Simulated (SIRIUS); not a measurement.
# SnP (Fm-3m) in SIRIUS: equation of state, part 2 of 4

SIRIUS 7.12.0.

### 3 Equation of state, PBE, 20.61 Å³/atom (volume scaled by 0.96)

The input, sirius.json:

```json
{
  "control": {
    "processing_unit": "cpu",
    "std_evp_solver_name": "lapack",
    "gen_evp_solver_name": "lapack",
    "verbosity": 2,
    "print_forces": false,
    "ortho_rf": true,
    "use_second_variation": true,
    "rmt_max": 3.0,
    "num_bands_to_print": 24,
    "save_wf": true
  },
  "parameters": {
    "electronic_structure_method": "full_potential_lapwlo",
    "xc_functionals": ["XC_GGA_X_PBE", "XC_GGA_C_PBE"],
    "core_relativity": "dirac",
    "valence_relativity": "iora",
    "num_fv_states": 25,
    "smearing": "fermi_dirac",
    "smearing_width": 0.0018374661,
    "pw_cutoff": 20,
    "gk_cutoff": 3.41,
    "lmax_apw": 10,
    "lmax_rho": 8,
    "lmax_pot": 8,
    "num_mag_dims": 0,
    "auto_rmt": 0,
    "ngridk": [8, 8, 8],
    "shiftk": [0, 0, 0],
    "num_dft_iter": 80,
    "energy_tol": 1e-07,
    "density_tol": 1e-05,
    "use_symmetry": true
  },
  "settings": {"tol_ne": 1e-10},
  "iterative_solver": {"type": "exact"},
  "mixer": {"type": "anderson", "beta": 0.5, "max_history": 8},
  "unit_cell": {
    "lattice_vectors": [[0.0, 5.1812003367, 5.1812003367], [5.1812003367, 0.0, 5.1812003367], [5.1812003367, 5.1812003367, 0.0]],
    "atom_types": ["P", "Sn"],
    "atom_files": {"P": "P.json", "Sn": "Sn.json"},
    "atoms": {"P": [[0.0, 0.0, 0.0]], "Sn": [[0.5, 0.5, 0.5]]}
  }
}
```

The input, P.json:

```json
{
  "name": "phosphorus",
  "symbol": "P",
  "number": 15,
  "mass": 30.973762,
  "rmin": 1e-06,
  "rmt": 2.29,
  "nrmt": 800,
  "rinf": 15.16,
  "core": "1s",
  "valence": [
    {"basis": [{"enu": 0.04, "dme": 0, "n": 0, "auto": 0}, {"enu": 0.04, "dme": 1, "n": 0, "auto": 0}]},
    {"l": 0, "n": 1, "basis": [{"enu": 0.0355, "dme": 0, "n": 0, "auto": 0}]},
    {"l": 1, "n": 2, "basis": [{"enu": 0.14, "dme": 0, "n": 0, "auto": 0}]},
    {"l": 2, "n": 3, "basis": [{"enu": 0.14, "dme": 0, "n": 0, "auto": 0}]},
    {"l": 3, "n": 4, "basis": [{"enu": 0.14, "dme": 0, "n": 0, "auto": 0}]}
  ],
  "lo": [
    {
      "l": 0,
      "basis": [{"enu": 0.0355, "dme": 0, "n": 0, "auto": 0}, {"enu": 0.0355, "dme": 1, "n": 0, "auto": 0}]
    },
    {
      "l": 0,
      "basis": [{"enu": 0.0355, "dme": 1, "n": 0, "auto": 0}, {"enu": 0.0355, "dme": 2, "n": 0, "auto": 0}]
    },
    {
      "l": 0,
      "basis": [{"enu": -6.0106, "dme": 0, "n": 2, "auto": 1}, {"enu": -6.0106, "dme": 1, "n": 2, "auto": 1}]
    },
    {
      "l": 0,
      "basis": [{"enu": 0.0355, "dme": 0, "n": 0, "auto": 0}, {"enu": 2.3238, "dme": 0, "n": 0, "auto": 0}]
    },
    {"l": 1, "basis": [{"enu": 0.14, "dme": 0, "n": 0, "auto": 0}, {"enu": 0.14, "dme": 1, "n": 0, "auto": 0}]},
    {
      "l": 1,
      "basis": [{"enu": -4.2288, "dme": 0, "n": 2, "auto": 1}, {"enu": -4.2288, "dme": 1, "n": 2, "auto": 1}]
    },
    {
      "l": 1,
      "basis": [{"enu": -4.2288, "dme": 1, "n": 2, "auto": 1}, {"enu": 0.14, "dme": 0, "n": 0, "auto": 0}]
    },
    {"l": 1, "basis": [{"enu": 0.14, "dme": 0, "n": 0, "auto": 0}, {"enu": 3.6487, "dme": 0, "n": 0, "auto": 0}]},
    {"l": 2, "basis": [{"enu": 0.14, "dme": 0, "n": 0, "auto": 0}, {"enu": 0.14, "dme": 1, "n": 0, "auto": 0}]},
    {"l": 2, "basis": [{"enu": 0.14, "dme": 1, "n": 0, "auto": 0}, {"enu": 0.14, "dme": 2, "n": 0, "auto": 0}]},
    {"l": 2, "basis": [{"enu": 0.14, "dme": 0, "n": 0, "auto": 0}, {"enu": 3.1148, "dme": 0, "n": 0, "auto": 0}]},
    {"l": 3, "basis": [{"enu": 0.14, "dme": 0, "n": 0, "auto": 0}, {"enu": 0.14, "dme": 1, "n": 0, "auto": 0}]}
  ],
  "free_atom": [... radial grid and density of the free atom, the start of the SCF ...]
}
```

The input, Sn.json:

```json
{
  "name": "tin",
  "symbol": "Sn",
  "number": 50,
  "mass": 118.71,
  "rmin": 1e-06,
  "rmt": 2.54,
  "nrmt": 800,
  "rinf": 17.22,
  "core": "1s2s2p3s3p3d",
  "valence": [
    {"basis": [{"enu": 0.04, "dme": 0, "n": 0, "auto": 0}, {"enu": 0.04, "dme": 1, "n": 0, "auto": 0}]},
    {"l": 0, "n": 1, "basis": [{"enu": 0.063, "dme": 0, "n": 0, "auto": 0}]},
    {"l": 1, "n": 2, "basis": [{"enu": 0.14, "dme": 0, "n": 0, "auto": 0}]},
    {"l": 2, "n": 3, "basis": [{"enu": 0.14, "dme": 0, "n": 0, "auto": 0}]},
    {"l": 3, "n": 4, "basis": [{"enu": 0.14, "dme": 0, "n": 0, "auto": 0}]}
  ],
  "lo": [
    {"l": 0, "basis": [{"enu": 0.063, "dme": 0, "n": 0, "auto": 0}, {"enu": 0.063, "dme": 1, "n": 0, "auto": 0}]},
    {
      "l": 0,
      "basis": [{"enu": -4.6145, "dme": 0, "n": 4, "auto": 1}, {"enu": -4.6145, "dme": 1, "n": 4, "auto": 1}]
    },
    {
      "l": 0,
      "basis": [{"enu": -4.6145, "dme": 1, "n": 4, "auto": 1}, {"enu": 0.063, "dme": 0, "n": 0, "auto": 0}]
    },
    {"l": 0, "basis": [{"enu": 0.063, "dme": 0, "n": 0, "auto": 0}, {"enu": 2.543, "dme": 0, "n": 0, "auto": 0}]},
    {"l": 1, "basis": [{"enu": 0.14, "dme": 0, "n": 0, "auto": 0}, {"enu": 0.14, "dme": 1, "n": 0, "auto": 0}]},
    {
      "l": 1,
      "basis": [{"enu": -3.0043, "dme": 0, "n": 4, "auto": 1}, {"enu": -3.0043, "dme": 1, "n": 4, "auto": 1}]
    },
    {
      "l": 1,
      "basis": [{"enu": -3.0043, "dme": 1, "n": 4, "auto": 1}, {"enu": 0.14, "dme": 0, "n": 0, "auto": 0}]
    },
    {"l": 1, "basis": [{"enu": 0.14, "dme": 0, "n": 0, "auto": 0}, {"enu": 2.992, "dme": 0, "n": 0, "auto": 0}]},
    {"l": 2, "basis": [{"enu": 0.14, "dme": 0, "n": 0, "auto": 0}, {"enu": 0.14, "dme": 1, "n": 0, "auto": 0}]},
    {
      "l": 2,
      "basis": [{"enu": -0.6716, "dme": 0, "n": 4, "auto": 1}, {"enu": -0.6716, "dme": 1, "n": 4, "auto": 1}]
    },
    {
      "l": 2,
      "basis": [{"enu": -0.6716, "dme": 1, "n": 4, "auto": 1}, {"enu": 0.14, "dme": 0, "n": 0, "auto": 0}]
    },
    {"l": 2, "basis": [{"enu": 0.14, "dme": 0, "n": 0, "auto": 0}, {"enu": 3.364, "dme": 0, "n": 0, "auto": 0}]},
    {"l": 3, "basis": [{"enu": 0.14, "dme": 0, "n": 0, "auto": 0}, {"enu": 0.14, "dme": 1, "n": 0, "auto": 0}]},
    {"l": 3, "basis": [{"enu": 0.14, "dme": 0, "n": 0, "auto": 0}, {"enu": 2.837, "dme": 0, "n": 0, "auto": 0}]}
  ],
  "free_atom": [... radial grid and density of the free atom, the start of the SCF ...]
}
```

The input, sirius_start.json:

```json
{
  "control": {
    "processing_unit": "cpu",
    "std_evp_solver_name": "lapack",
    "gen_evp_solver_name": "lapack",
    "verbosity": 1,
    "print_forces": false,
    "ortho_rf": true,
    "use_second_variation": true,
    "rmt_max": 3.0,
    "num_bands_to_print": 24,
    "save_wf": false
  },
  "parameters": {
    "electronic_structure_method": "full_potential_lapwlo",
    "xc_functionals": ["XC_LDA_X", "XC_LDA_C_PW"],
    "core_relativity": "dirac",
    "valence_relativity": "iora",
    "num_fv_states": 25,
    "smearing": "fermi_dirac",
    "smearing_width": 0.0055123983,
    "pw_cutoff": 20,
    "gk_cutoff": 2.72,
    "lmax_apw": 10,
    "lmax_rho": 8,
    "lmax_pot": 8,
    "num_mag_dims": 0,
    "auto_rmt": 0,
    "ngridk": [3, 3, 3],
    "shiftk": [0, 0, 0],
    "num_dft_iter": 30,
    "energy_tol": 0.01,
    "density_tol": 0.05,
    "use_symmetry": true
  },
  "settings": {"tol_ne": 1e-10},
  "iterative_solver": {"type": "exact"},
  "mixer": {"type": "anderson", "beta": 0.5, "max_history": 8},
  "unit_cell": {
    "lattice_vectors": [[0.0, 5.1812003367, 5.1812003367], [5.1812003367, 0.0, 5.1812003367], [5.1812003367, 5.1812003367, 0.0]],
    "atom_types": ["P", "Sn"],
    "atom_files": {"P": "P.json", "Sn": "Sn.json"},
    "atoms": {"P": [[0.0, 0.0, 0.0]], "Sn": [[0.5, 0.5, 0.5]]}
  }
}
```

Potentials or basis: all-electron FP-LAPW, apw+lo standard.

Command:

```sh
OMP_NUM_THREADS=1 sirius.scf --input=sirius_start.json --output=start.json
OMP_NUM_THREADS=1 sirius.scf --input=sirius.json --output=output.json --task=1
```

Wall time 38 s (1 thread of Arm Neoverse V2, shared host); peak memory 0.42 GiB.

Results (log left out):

* Free energy: -177450.4695 eV
* Band gap on the k mesh: none (metal or under the smearing width)
* All electrons inside the program's atomic spheres: Sn 47.99; P 13.58 (radii P 2.29, Sn 2.54 bohr)

### 4 Equation of state, PBE, 21.04 Å³/atom (volume scaled by 0.98)

sirius.json: that of step 3 with these lines changed.

```diff
@@ -39,3 +39,3 @@
   "unit_cell": {
-    "lattice_vectors": [[0.0, 5.1812003367, 5.1812003367], [5.1812003367, 0.0, 5.1812003367], [5.1812003367, 5.1812003367, 0.0]],
+    "lattice_vectors": [[0.0, 5.2169338821, 5.2169338821], [5.2169338821, 0.0, 5.2169338821], [5.2169338821, 5.2169338821, 0.0]],
     "atom_types": ["P", "Sn"],
```

The input, P.json:

```json
{
  "name": "phosphorus",
  "symbol": "P",
  "number": 15,
  "mass": 30.973762,
  "rmin": 1e-06,
  "rmt": 2.29,
  "nrmt": 800,
  "rinf": 15.16,
  "core": "1s",
  "valence": [
    {"basis": [{"enu": 0.03, "dme": 0, "n": 0, "auto": 0}, {"enu": 0.03, "dme": 1, "n": 0, "auto": 0}]},
    {"l": 0, "n": 1, "basis": [{"enu": 0.0255, "dme": 0, "n": 0, "auto": 0}]},
    {"l": 1, "n": 2, "basis": [{"enu": 0.13, "dme": 0, "n": 0, "auto": 0}]},
    {"l": 2, "n": 3, "basis": [{"enu": 0.13, "dme": 0, "n": 0, "auto": 0}]},
    {"l": 3, "n": 4, "basis": [{"enu": 0.13, "dme": 0, "n": 0, "auto": 0}]}
  ],
  "lo": [
    {
      "l": 0,
      "basis": [{"enu": 0.0255, "dme": 0, "n": 0, "auto": 0}, {"enu": 0.0255, "dme": 1, "n": 0, "auto": 0}]
    },
    {
      "l": 0,
      "basis": [{"enu": 0.0255, "dme": 1, "n": 0, "auto": 0}, {"enu": 0.0255, "dme": 2, "n": 0, "auto": 0}]
    },
    {
      "l": 0,
      "basis": [{"enu": -6.0206, "dme": 0, "n": 2, "auto": 1}, {"enu": -6.0206, "dme": 1, "n": 2, "auto": 1}]
    },
    {
      "l": 0,
      "basis": [{"enu": 0.0255, "dme": 0, "n": 0, "auto": 0}, {"enu": 2.3138, "dme": 0, "n": 0, "auto": 0}]
    },
    {"l": 1, "basis": [{"enu": 0.13, "dme": 0, "n": 0, "auto": 0}, {"enu": 0.13, "dme": 1, "n": 0, "auto": 0}]},
    {
      "l": 1,
      "basis": [{"enu": -4.2388, "dme": 0, "n": 2, "auto": 1}, {"enu": -4.2388, "dme": 1, "n": 2, "auto": 1}]
    },
    {
      "l": 1,
      "basis": [{"enu": -4.2388, "dme": 1, "n": 2, "auto": 1}, {"enu": 0.13, "dme": 0, "n": 0, "auto": 0}]
    },
    {"l": 1, "basis": [{"enu": 0.13, "dme": 0, "n": 0, "auto": 0}, {"enu": 3.6387, "dme": 0, "n": 0, "auto": 0}]},
    {"l": 2, "basis": [{"enu": 0.13, "dme": 0, "n": 0, "auto": 0}, {"enu": 0.13, "dme": 1, "n": 0, "auto": 0}]},
    {"l": 2, "basis": [{"enu": 0.13, "dme": 1, "n": 0, "auto": 0}, {"enu": 0.13, "dme": 2, "n": 0, "auto": 0}]},
    {"l": 2, "basis": [{"enu": 0.13, "dme": 0, "n": 0, "auto": 0}, {"enu": 3.1048, "dme": 0, "n": 0, "auto": 0}]},
    {"l": 3, "basis": [{"enu": 0.13, "dme": 0, "n": 0, "auto": 0}, {"enu": 0.13, "dme": 1, "n": 0, "auto": 0}]}
  ],
  "free_atom": [... radial grid and density of the free atom, the start of the SCF ...]
}
```

The input, Sn.json:

```json
{
  "name": "tin",
  "symbol": "Sn",
  "number": 50,
  "mass": 118.71,
  "rmin": 1e-06,
  "rmt": 2.54,
  "nrmt": 800,
  "rinf": 17.22,
  "core": "1s2s2p3s3p3d",
  "valence": [
    {"basis": [{"enu": 0.03, "dme": 0, "n": 0, "auto": 0}, {"enu": 0.03, "dme": 1, "n": 0, "auto": 0}]},
    {"l": 0, "n": 1, "basis": [{"enu": 0.053, "dme": 0, "n": 0, "auto": 0}]},
    {"l": 1, "n": 2, "basis": [{"enu": 0.13, "dme": 0, "n": 0, "auto": 0}]},
    {"l": 2, "n": 3, "basis": [{"enu": 0.13, "dme": 0, "n": 0, "auto": 0}]},
    {"l": 3, "n": 4, "basis": [{"enu": 0.13, "dme": 0, "n": 0, "auto": 0}]}
  ],
  "lo": [
    {"l": 0, "basis": [{"enu": 0.053, "dme": 0, "n": 0, "auto": 0}, {"enu": 0.053, "dme": 1, "n": 0, "auto": 0}]},
    {
      "l": 0,
      "basis": [{"enu": -4.6245, "dme": 0, "n": 4, "auto": 1}, {"enu": -4.6245, "dme": 1, "n": 4, "auto": 1}]
    },
    {
      "l": 0,
      "basis": [{"enu": -4.6245, "dme": 1, "n": 4, "auto": 1}, {"enu": 0.053, "dme": 0, "n": 0, "auto": 0}]
    },
    {"l": 0, "basis": [{"enu": 0.053, "dme": 0, "n": 0, "auto": 0}, {"enu": 2.533, "dme": 0, "n": 0, "auto": 0}]},
    {"l": 1, "basis": [{"enu": 0.13, "dme": 0, "n": 0, "auto": 0}, {"enu": 0.13, "dme": 1, "n": 0, "auto": 0}]},
    {
      "l": 1,
      "basis": [{"enu": -3.0143, "dme": 0, "n": 4, "auto": 1}, {"enu": -3.0143, "dme": 1, "n": 4, "auto": 1}]
    },
    {
      "l": 1,
      "basis": [{"enu": -3.0143, "dme": 1, "n": 4, "auto": 1}, {"enu": 0.13, "dme": 0, "n": 0, "auto": 0}]
    },
    {"l": 1, "basis": [{"enu": 0.13, "dme": 0, "n": 0, "auto": 0}, {"enu": 2.982, "dme": 0, "n": 0, "auto": 0}]},
    {"l": 2, "basis": [{"enu": 0.13, "dme": 0, "n": 0, "auto": 0}, {"enu": 0.13, "dme": 1, "n": 0, "auto": 0}]},
    {
      "l": 2,
      "basis": [{"enu": -0.6816, "dme": 0, "n": 4, "auto": 1}, {"enu": -0.6816, "dme": 1, "n": 4, "auto": 1}]
    },
    {
      "l": 2,
      "basis": [{"enu": -0.6816, "dme": 1, "n": 4, "auto": 1}, {"enu": 0.13, "dme": 0, "n": 0, "auto": 0}]
    },
    {"l": 2, "basis": [{"enu": 0.13, "dme": 0, "n": 0, "auto": 0}, {"enu": 3.354, "dme": 0, "n": 0, "auto": 0}]},
    {"l": 3, "basis": [{"enu": 0.13, "dme": 0, "n": 0, "auto": 0}, {"enu": 0.13, "dme": 1, "n": 0, "auto": 0}]},
    {"l": 3, "basis": [{"enu": 0.13, "dme": 0, "n": 0, "auto": 0}, {"enu": 2.827, "dme": 0, "n": 0, "auto": 0}]}
  ],
  "free_atom": [... radial grid and density of the free atom, the start of the SCF ...]
}
```

sirius_start.json: that of step 3 with these lines changed.

```diff
@@ -39,3 +39,3 @@
   "unit_cell": {
-    "lattice_vectors": [[0.0, 5.1812003367, 5.1812003367], [5.1812003367, 0.0, 5.1812003367], [5.1812003367, 5.1812003367, 0.0]],
+    "lattice_vectors": [[0.0, 5.2169338821, 5.2169338821], [5.2169338821, 0.0, 5.2169338821], [5.2169338821, 5.2169338821, 0.0]],
     "atom_types": ["P", "Sn"],
```

Command:

```sh
OMP_NUM_THREADS=1 sirius.scf --input=sirius_start.json --output=start.json
OMP_NUM_THREADS=1 sirius.scf --input=sirius.json --output=output.json --task=1
```

Wall time 38 s (1 thread of Arm Neoverse V2, shared host); peak memory 0.42 GiB.

It converged, with:

| Quantity | Value |
| --- | --- |
| Free energy | -177450.4906 eV |
| Band gap on the k mesh | none (metal or under the smearing width) |
| All electrons inside the program's atomic spheres | Sn 47.96; P 13.56 (radii P 2.29, Sn 2.54 bohr) |

(Continued in part 3 of 4.)
